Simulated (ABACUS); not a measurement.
**PbI2 under changes of volume**

One of the cells (41.788 Å³/atom); the others are scaled copies at fixed shape and fractional positions:

```
Pb I
1.0
     4.55500    0.00000    0.00000
    -2.27750    3.94475    0.00000
     0.00000    0.00000    6.97700
Pb I
1 2
Cartesian
  0.0000 0.0000 0.0000
  2.2775 1.3149 5.1281
  0.0000 2.6298 1.8489
```

| Item | Value |
| --- | --- |
| Program | ABACUS 3.10.1 |
| Functional | PBEsol |
| Potentials or basis | PseudoDojo NC SR 0.4.1 PBEsol standard |
| Cutoff | 966 eV |
| Density cutoff | 3864 eV |
| Basis | plane waves |
| k mesh | 7 × 7 × 4 |
| Occupations | fermi-dirac, width 0.05 eV |
| Spin | no spin polarisation |

```tsv
volume (Å³/atom)	energy over the lowest point (meV/atom)	pressure (GPa)	gap on the mesh (eV)	largest force (eV/Å)
39.281	16.08	2.1	2.05	0.357
40.117	7.21	1.3	2.08	0.235
40.953	1.98	0.7	2.10	0.122
41.788	0.00	0.1	2.12	0.018
42.624	?	?	?	?
43.460	4.43	-0.9	2.16	0.169
44.296	10.25	-1.3	2.17	0.253
```

What does the run at 42.624 Å³/atom give?

Energy over the lowest point 0.92 meV/atom; pressure -0.4 GPa; gap on the mesh 2.14 eV; largest force 0.079 eV/Å.

Worked out: A Birch-Murnaghan fit of order 3 (a polynomial in V^(-2/3)) to the other rows has its minimum at 41.93 Å³/atom with B0 = V·E''(V) = 27 GPa and B' = 4.7 at fixed shape and positions, which overstates the stiffness. It gives 0.92 meV/atom at 42.624 Å³/atom, against the run's 0.92, and -dE/dV = -0.4 GPa, against -0.4. A straight line through the other rows of the gap, of slope 0.995 eV per unit of ln V (its deformation potential), gives 2.14 eV, against the run's 2.14.

Energies are extrapolated to zero smearing.

Caveats: spin-orbit coupling is left out, which as a rule narrows the gap of such compounds by several tenths of an eV; an odd mesh through Γ misses points on the zone boundary, where band edges often lie; this functional lacks dispersion, which binds the layers, so the pressure and a relaxed spacing across them are unreliable.

Cost: 7 timed runs behind this (PBEsol equation of state; inputs of 3 atoms) took 22 to 26 s of wall time each (median 24 s), on 4 MPI ranks of Intel Xeon Platinum 8259CL (Skylake/Cascade Lake). Launch command: `OMP_NUM_THREADS=1 mpirun -np 4 abacus > log`. The hosts were shared, so the times are rough.
